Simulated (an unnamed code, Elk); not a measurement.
# MgRh: computed DOS

```
CELL_PARAMETERS angstrom
3.08685 0.00000 0.00000
0.00000 3.08685 0.00000
0.00000 0.00000 3.08685
ATOMIC_POSITIONS crystal
Mg 0.00000 0.00000 0.00000
Rh 0.50000 0.50000 0.50000
```

The conventional cell has a = 3.087 Å, b = 3.087 Å, c = 3.087 Å, α = 90.00°, β = 90.00°, γ = 90.00°. Mg (atom 1) has 8 Rh at 2.67 Å as nearest neighbours. Rh (atom 2) is surrounded by 8 Mg at 2.67 Å.

Structure from Materials Project entry mp-1172 (possibly hypothetical), not relaxed further.

Spin polarisation is left out, and whether a magnetic state lies lower isn't shown here.

Level of theory: DFT, PBE, all-electron APW+lo, Dirac cores, scalar-relativistic bands in Elk 11.2.3 with local patches.

The runs use a Γ-centred 11×11×11 k mesh, Fermi–Dirac smearing of 0.0544 eV, R·Kmax = 8 on the mean sphere radius, lmax = 10, no spin polarisation; Elk's stock basis has no local orbital for empty d or f shells, so empty levels can lie too high; the unnamed code's LAPW agrees with Elk's plain run of this crystal in finding no gap (where the two part, Elk's levels and gaps are left out).

States per eV and cell, averaged over 0.6 eV, from -7.3 to 5.9 eV, with energies (bin centres) from the Fermi level; empty bins are left out. The partial columns, the largest 5 alone, are parts inside the muffin-tin spheres by angular momentum, or the part between the spheres (interstitial), summed over atoms of an element.

```
E (eV)  total  Rh d  interstitial  Rh p  Rh s  Mg p
  -7.1   0.02  0.00          0.01  0.00  0.01  0.00
  -6.5   0.12  0.00          0.06  0.00  0.03  0.00
  -5.9   0.20  0.00          0.11  0.01  0.05  0.00
  -5.3   0.28  0.01          0.15  0.01  0.06  0.01
  -4.8   0.39  0.04          0.20  0.02  0.08  0.01
  -4.2   0.75  0.18          0.33  0.03  0.10  0.03
  -3.6   1.46  0.65          0.51  0.05  0.07  0.04
  -3.0   1.45  0.86          0.40  0.03  0.05  0.05
  -2.4   3.72  2.46          0.91  0.08  0.08  0.11
  -1.9   1.94  1.42          0.39  0.05  0.01  0.05
  -1.3   3.13  2.53          0.45  0.04  0.02  0.06
  -0.7   3.87  3.17          0.49  0.07  0.04  0.05
  -0.1   2.00  1.51          0.31  0.08  0.03  0.04
   0.5   0.73  0.41          0.19  0.07  0.02  0.03
   1.0   0.31  0.12          0.11  0.04  0.02  0.02
   1.6   0.44  0.19          0.13  0.05  0.03  0.03
   2.2   0.85  0.41          0.23  0.08  0.06  0.05
   2.8   0.68  0.27          0.22  0.08  0.04  0.05
   3.3   0.56  0.19          0.20  0.08  0.02  0.04
   3.9   0.47  0.13          0.18  0.08  0.02  0.04
   4.5   0.36  0.09          0.14  0.06  0.01  0.03
   5.1   0.38  0.09          0.14  0.05  0.04  0.03
   5.7   0.46  0.10          0.18  0.06  0.07  0.02
```

Problem. Which of the resolved shells contributes most within 0.3 eV of the Fermi level?

Solution. Rh d, with 69 % of all states there; Rh p follows with 6 %.

Problem. Where is the centre of the filled Rh d states between -15 eV and the top of the filled states?

Solution. -1.61 eV from the Fermi level.

Wall-clock with 2 atoms in the input: unnamed code, 25 s on one thread of Arm Neoverse V1. Time covers all that its run computed. Some hosts were shared, and the unnamed code was a development build.
